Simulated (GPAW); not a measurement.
Runs of GPAW 26.7.0 on CdO (Monteponite). It takes space group Fm-3m (No. 225, cubic). Conventional cell: a = 4.699 Å, b = 4.699 Å, c = 4.699 Å, α = 90.00°, β = 90.00°, γ = 90.00°. Around Cd (site symmetry m-3m) lie 6 O at 2.35 Å. Around O (site symmetry m-3m) lie 6 Cd at 2.35 Å. 

| task | level | potentials or basis | spin | cell | k mesh | cutoff (eV) | maxiter | band path | band points | spin axis theta (degrees) | spin axis phi (degrees) | grid spacing | other keys | mesh quality | gap on the mesh (eV) | pressure (GPa) | V0 of scaled cells (Å³/atom) | B0 (GPa) |
| --- | --- | --- | --- | --- | --- | --- | --- | --- | --- | --- | --- | --- | --- | --- | --- | --- | --- | --- |
| band structure | LDA | the program's PAW data sets (release 1.2.1) made for this functional, pw | SOC, no magnetisation | as given | 8 × 8 × 8 | 800 | 150 | GXWKGLUWLK,UX | 80 | 90 | 45 | - | - | not flagged | - | -6.5 | - | - |
| equation of state | PBE+D3 | GPAW PAW data sets (gpaw-data 1.2.1), pw | off | as given | 8 × 8 × 8 | 800 | 150 | - | - | - | - | - | - | not flagged | - | - | (b) | 126 |
| equation of state | PBE | GPAW PAW data sets (gpaw-data 1.2.1), lcao:dzp | off | as given | 8 × 8 × 8 | - | 150 | - | - | - | - | 0.18 Å | - | not flagged | - | - | 13.26 | 150 |
| band structure | MS2 | GPAW PAW data sets (gpaw-data 1.2.1), pw | SOC, no magnetisation | as given | 8 × 8 × 8 | 800 | 150 | GXWKGLUWLK,UX | 60 | 54.7 | 45 | - | - | not flagged | - | -0.2 | - | - |
| equation of state | PBE+D3(BJ) | GPAW PAW data sets (gpaw-data 1.2.1), pw | off | as given | 8 × 8 × 8 | 800 | 150 | - | - | - | - | - | - | not flagged | - | - | 13.16 | (c) |
| band structure | PBE | SG15 ONCV 1.2, pw | off | as given | 8 × 8 × 8 | 1100 | 150 | GXWKGLUWLK,UX | 80 | - | - | - | - | not flagged | - | (a) | - | - |
| single point | PBE | GPAW PAW data sets (gpaw-data 1.2.1), pw | off | as given | 8 × 8 × 8 | 900 | 75 | - | - | - | - | - | several, not listed | not flagged | none | 5.7 | - | - |
| equation of state | LDA | PAW data sets generated in the run's folder for this functional, pw | off | as given | 8 × 8 × 8 | 800 | 150 | - | - | - | - | - | - | not flagged | - | - | 12.42 | 163 |
| single point | PBE | GPAW PAW data sets (gpaw-data 1.2.1), pw | off | strain = -0.04 | 10 × 10 × 10 | 800 | 150 | - | - | - | - | - | - | not flagged | none | 12.9 | - | - |
| equation of state | vdW-DF-cx | GPAW PAW data sets (gpaw-data 1.2.1), pw | off | as given | 8 × 8 × 8 | 800 | 150 | - | - | - | - | - | - | not flagged | - | - | 13.11 | 143 |

Alike in all rows: smearing fermi-dirac 0.05 eV.

Question: Estimate the missing entries.

Answer: (a) 5.9; (b) 13.32; (c) 136.

Caveats: this crystal is a semiconductor, whose small gap the functional closes, so the metal is an error of the method (some runs); spin-orbit coupling was added after a scalar SCF, so levels and gaps hold it while energy, forces, pressure and moments don't (some runs); this program's spin-orbit splittings come out too wide for heavy elements (some runs); the PAW data sets were made with another functional, which shifts forces and pressure a little (some runs); the basis of atomic orbitals isn't converged, which shifts pressures, moduli and gaps (some runs); the density grid can change from cell to cell, which puts small steps into energies and stress (some runs).

A k mesh can miss the band edges, and rows without SOC leave out spin-orbit coupling on Cd.

A gap of «none» marks a metal or a gap under the smearing width.

The runs don't all hold the same shells in valence.

Timing: 10 timed runs behind this (inputs of 2 atoms) needed 14 s to 8.2 min of wall time each (median 89 s), on one thread of Arm Neoverse V1 or Arm Neoverse V2. For example: PBE single point (2 runs), 14 to 55 s each; PBE band structure, 62 s; LDA equation of state, 87 s; vdW-DF-cx equation of state, 93 s; MS2 band structure, 96 s; PBE equation of state, 8.2 min. Each time covers all that its run computed. The hosts were shared with other jobs, which can slow a run.
